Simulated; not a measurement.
## Equilibrium volume of TiPd by functional

```cif
data_structure
_symmetry_space_group_name_H-M 'Pm-3m'
_symmetry_Int_Tables_number 221
_cell_length_a 3.1800
_cell_length_b 3.1800
_cell_length_c 3.1800
_cell_angle_alpha 90.000
_cell_angle_beta 90.000
_cell_angle_gamma 90.000
_cell_volume 32.16
loop_
_atom_site_label
_atom_site_type_symbol
_atom_site_symmetry_multiplicity
_atom_site_Wyckoff_symbol
_atom_site_fract_x
_atom_site_fract_y
_atom_site_fract_z
_atom_site_occupancy
Ti1 Ti 1 b 0.50000 0.50000 0.50000 1
Pd1 Pd 1 a 0.00000 0.00000 0.00000 1
```

The runs use the primitive cell with vectors (3.180, 0.000, 0.000), (0.000, 3.180, 0.000), (0.000, 0.000, 3.180) Å, to which the k mesh refers.

It takes space group Pm-3m (No. 221, cubic). Conventional cell: a = 3.180 Å, b = 3.180 Å, c = 3.180 Å, α = 90.00°, β = 90.00°, γ = 90.00°. Ti (site symmetry m-3m) has 8 Pd at 2.75 Å as nearest neighbours. Pd (site symmetry m-3m) has 8 Ti at 2.75 Å as nearest neighbours.

The cell is COD entry 1523469, as deposited and not checked against the literature; nothing was relaxed.

Spin polarisation is left out, and whether a magnetic state lies lower isn't shown here.

All-electron LAPW, scalar-relativistic.

The runs use a Γ-centred 13×13×13 k mesh, Fermi–Dirac smearing of 0.08 eV, basis error target 0.5 meV/atom, no spin polarisation.

With PBE, a Birch–Murnaghan fit over five volumes gives V0 = 16.03 Å³/atom, B0 = 151.6 GPa and B0′ = 4.57. At the listed cell (16.08 Å³/atom) the functionals give these pressures:

```tsv
functional	P (GPa)
PBE	-0.47
LDA	-11.49
PBEsol	-6.85
r²SCAN	-3.56
```

(1) Taking the stiffness at this cell, B = B0 + B0′P = 149.5 GPa, to hold for all functionals, estimate each one's zero-pressure volume for this shape.

(2) A second r²SCAN run at V/V(cell) = 0.96 gives 3.14 GPa. Use both r²SCAN points to improve its estimate.

Answers

(1) Murnaghan's form from the cell, V0 = V (1 − B0′P/B)^(−1/B0′), gives LDA 15.05, PBEsol 15.42, r²SCAN 15.72 Å³/atom, against 16.03 for PBE; in length, LDA -2.1 %, PBEsol -1.3 %, r²SCAN -0.6 % from PBE. Each functional's own stiffness differs, by 20 to 30 % at times, and the shifts of volume are uncertain by as much.

(2) The mean modulus over that step is −ΔP/Δln V = 164 GPa. A Murnaghan curve with the same B0′ through both points has B0 = 166 GPa and V0 = 15.72 Å³/atom, which confirms the first estimate of 15.72.

Time and hardware: 9 timed runs behind this (inputs of 2 atoms) took 25 to 35 s of wall time each (median 26 s), on one thread of Arm Neoverse V2. Launch command: `dft run input.yaml --threads 1 --pin off --max-ram 2048MiB --backend cpu --events-out ev --progress --plain --runs-dir out`. The hosts were shared, and the program was a development build.
